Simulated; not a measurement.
# SiRu: a listed cell, distorted in several ways

A set of self-consistent runs on SiRu under moves of single atoms, random distortions, further strains and shifts, swapped elements, distortions that keep the symmetry, other functionals, to map its energy surface near the listed cell.

Program: an electronic-structure code. Level of theory: DFT PBE, scalar-relativistic, plane waves, PAW. These are calculated values, not measurements.

**1. The system as given**

Symmetry: Pm-3m, No. 221, cubic system. The conventional cell has a = 2.916 Å, b = 2.916 Å, c = 2.916 Å, α = 90.00°, β = 90.00°, γ = 90.00°. Around Si (site symmetry m-3m) lie 8 Ru at 2.53 Å. Ru (site symmetry m-3m) is surrounded by 8 Si at 2.53 Å.

Coordinates:

```
Si Ru
1.0
     2.91612    0.00000    0.00000
     0.00000    2.91612    0.00000
     0.00000    0.00000    2.91612
Si Ru
1 1
Cartesian
  1.4581 1.4581 1.4581
  0.0000 0.0000 0.0000
```

The structure comes from the Materials Project (structure only).

**2. One atom moved**

The change: atom 2 (Ru) moved by 0.23 Å.

input.yaml reads:

```yaml
crystal:
  lattice:
    - [2.91612407, 0.0, 0.0]
    - [0.0, 2.91612407, 0.0]
    - [0.0, 0.0, 2.91612407]
  atoms:
    - { symbol: Si, position: [0.5, 0.5, 0.5] }
    - { symbol: Ru, position: [0.0, 0.0771572109, 0.0] }
basis:
  ecutwfc: 420
kpoints:
  mp_grid: { grid: [12, 12, 12] }
hamiltonian:
  xc: pbe
scf:
  occupations: { method: gaussian, width: 0.1 }
output:
  forces: true
  stress: true
  eigenvalues: true
  populations: true
```

**3. A distortion that keeps the symmetry**

input.yaml reads:

```yaml
crystal:
  lattice:
    - [2.9756713235, 0.0, 0.0]
    - [0.0, 2.9756713235, 0.0]
    - [0.0, 0.0, 2.9756713235]
  atoms:
    - { symbol: Si, position: [0.5, 0.5, 0.5] }
    - { symbol: Ru, position: [0.0, 0.0, 0.0] }
basis:
  ecutwfc: 420
kpoints:
  mp_grid: { grid: [14, 14, 14] }
hamiltonian:
  xc: pbe
scf:
  occupations: { method: gaussian, width: 0.1 }
output:
  forces: true
  stress: true
  eigenvalues: true
```

**4. A change within the space group**

input.yaml, as its differences from that of step 3:

```diff
@@ -2,5 +2,5 @@
   lattice:
-    - [2.9756713235, 0.0, 0.0]
-    - [0.0, 2.9756713235, 0.0]
-    - [0.0, 0.0, 2.9756713235]
+    - [2.8105895399, 0.0, 0.0]
+    - [0.0, 2.8105895399, 0.0]
+    - [0.0, 0.0, 2.8105895399]
   atoms:
```

**5. One element swapped, cell strained: Ru → Os, first probe**

input.yaml reads:

```yaml
crystal:
  lattice:
    - [2.864601173, 0.0, 0.0]
    - [0.0, 2.864601173, 0.0]
    - [0.0, 0.0, 2.864601173]
  atoms:
    - { symbol: Si, position: [0.5, 0.5, 0.5] }
    - { symbol: Os, position: [0.0, 0.0, 0.0] }
basis:
  ecutwfc: 420
kpoints:
  mp_grid: { grid: [6, 6, 6] }
hamiltonian:
  xc: pbe
scf:
  occupations: { method: gaussian, width: 0.1 }
output:
  forces: true
  stress: true
  eigenvalues: true
```

**6. Substitution of an element, cell strained: Ru → Os**

input.yaml, as its differences from that of step 5:

```diff
@@ -11,3 +11,3 @@
 kpoints:
-  mp_grid: { grid: [6, 6, 6] }
+  mp_grid: { grid: [14, 14, 14] }
 hamiltonian:
```

**7. One atom moved**

input.yaml reads:

```yaml
crystal:
  lattice:
    - [2.91612407, 0.0, 0.0]
    - [0.0, 2.91612407, 0.0]
    - [0.0, 0.0, 2.91612407]
  atoms:
    - { symbol: Si, position: [0.4777375727, 0.489993567, 0.4547241486] }
    - { symbol: Ru, position: [0.0, 0.0, 0.0] }
basis:
  ecutwfc: 420
kpoints:
  mp_grid: { grid: [12, 12, 12] }
hamiltonian:
  xc: pbe
scf:
  occupations: { method: gaussian, width: 0.1 }
output:
  forces: true
  stress: true
  eigenvalues: true
```

**8. Functional and cell changed: r2SCAN**

input.yaml reads:

```yaml
crystal:
  lattice:
    - [2.9865776275, 0.0, 0.0]
    - [0.0, 2.9865776275, 0.0]
    - [0.0, 0.0, 2.9865776275]
  atoms:
    - { symbol: Si, position: [0.5, 0.5, 0.5] }
    - { symbol: Ru, position: [0.0, 0.0, 0.0] }
basis:
  ecutwfc: 500
kpoints:
  mp_grid: { grid: [14, 14, 14] }
hamiltonian:
  xc: r2scan
scf:
  occupations: { method: gaussian, width: 0.1 }
output:
  forces: true
  stress: true
  eigenvalues: true
```

**9. A random distortion, cell strained**

input.yaml reads:

```yaml
crystal:
  lattice:
    - [2.8133015353, -0.0874837221, 0.0800184445]
    - [-0.0874837221, 2.8351141433, 0.0307942702]
    - [0.0800184445, 0.0307942702, 2.8443582566]
  atoms:
    - { symbol: Si, position: [0.5173380826, 0.4896437877, 0.5039401616] }
    - { symbol: Ru, position: [-0.0173380826, 0.0103562123, -0.0039401616] }
basis:
  ecutwfc: 420
kpoints:
  mp_grid: { grid: [14, 14, 14] }
hamiltonian:
  xc: pbe
scf:
  occupations: { method: gaussian, width: 0.1 }
output:
  forces: true
  stress: true
  eigenvalues: true
```

What does the calculation give? Wanted: for each run, case; energy; pressure; largest force.

The runs gave:

```
step                                                case  energy (meV/atom)  pressure (GPa)  largest force (eV/Å)  gap on the mesh (eV)
   2                                      one atom moved               +0.0            10.2                  1.21                  0.00
   3                a distortion that keeps the symmetry             -53.0*            -9.3                  0.00                  0.00
   4                     a change within the space group            +124.1*            45.2                  0.00                  0.00
   6  substitution of an element, cell strained: Ru → Os                n/a            34.8                  0.00                  0.00
   7                                      one atom moved              -35.9             7.6                  0.77                  0.00
   8                 functional and cell changed: r2SCAN                n/a           -17.5                  0.00                  0.00
   9                  a random distortion, cell strained            +127.5*            40.3                  0.59                  0.00
```

Energies are counted from step 2, with the smearing taken to zero; a star marks another k mesh, which can shift energies by itself, so starred rows don't rank against the others. Other atoms or functionals have another zero of energy (n/a). A gap of 0.00 means none on the mesh at this level.

What this shows: Among the distorted cells of the listed formula and level the largest force, 1.21 eV/Å, comes in step 2, shared by 2 atoms. The pressure is 45.2 GPa in the smallest cell and -9.3 GPa in the largest; between them shape and moved atoms count too. The distorted cells of the listed formula and level show no gap on the mesh. The runs treat Os without spin-orbit coupling.

Wall times with 2 atoms in the input: PBE single point (7 runs), 0.4 to 14 s each; r2SCAN single point, 2.7 s. They ran on one thread (processor not recorded). This isn't a like-for-like benchmark. The program was a development build.
